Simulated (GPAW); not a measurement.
Crystal: CaC2.

```
Ca C
1.0
    -1.93430    1.93430    3.20211
     1.93430   -1.93430    3.20211
     1.93430    1.93430   -3.20211
Ca C
1 2
Direct
  0.00000 0.00000 0.00000
  0.40211 0.40211 0.00000
  0.59789 0.59789 0.00000
```

The cell comes from a database or a generator and needn't be the stable form of this composition.

| Quantity | Value |
| --- | --- |
| Program | GPAW 26.7.0 |
| Task | relaxation of cell and atoms |
| Functional | PBEsol |
| Dispersion | D3(BJ) |
| Potentials or basis | PAW data sets generated in the run's folder for this functional |
| Cutoff | 800 eV |
| Basis | pw |
| k mesh | 6 × 6 × 6 |
| Occupations | fermi-dirac, width 0.05 eV |
| Spin | no spin polarisation |

At the start: pressure -2.9 GPa; volume 15.97 Å³/atom.

Task: Where does the relaxation end?

Result: Over 11 steps the energy falls by 11.5 meV/atom and the volume is 14.97 Å³/atom (-6.3 %); space group I4/mmm (No. 139, to 0.05 Å).

The path:
```
step  energy change (eV)  largest force (eV/Å)  pressure (GPa)  volume (Å³)
   1              0.0000                0.6401           -2.92        47.92
   2             -0.0035                0.6760           -4.33        47.72
   3             -0.0123                0.2340           -3.42        47.42
   4             -0.0283                0.4444           -0.82        46.08
   5             -0.0320                0.2792            0.04        45.35
   6             -0.0328                0.0232            0.06        45.10
   7             -0.0331                0.0790           -0.04        45.05
   8             -0.0337                0.1768           -0.15        44.97
   9             -0.0342                0.1471           -0.14        44.91
  10             -0.0343                0.0492           -0.05        44.90
  11             -0.0344                0.0056           -0.01        44.91
```

Final structure:
```
Ca C
1.0
    -1.88672    1.88672    3.15426
     1.88672   -1.88672    3.15426
     1.88672    1.88672   -3.15426
Ca C
1 2
Cartesian
  0.0000 0.0000 0.0000
  0.0000 0.0000 2.5247
  0.0000 0.0000 3.7839
```

Caveat: the real-space grid changes only in steps as the cell moves.

Run time: a run of the PBEsol+D3(BJ) cell relaxation behind this (3 atoms in its input) took 3.4 min of wall time on one thread of Arm Neoverse V2. The host was shared with other jobs.
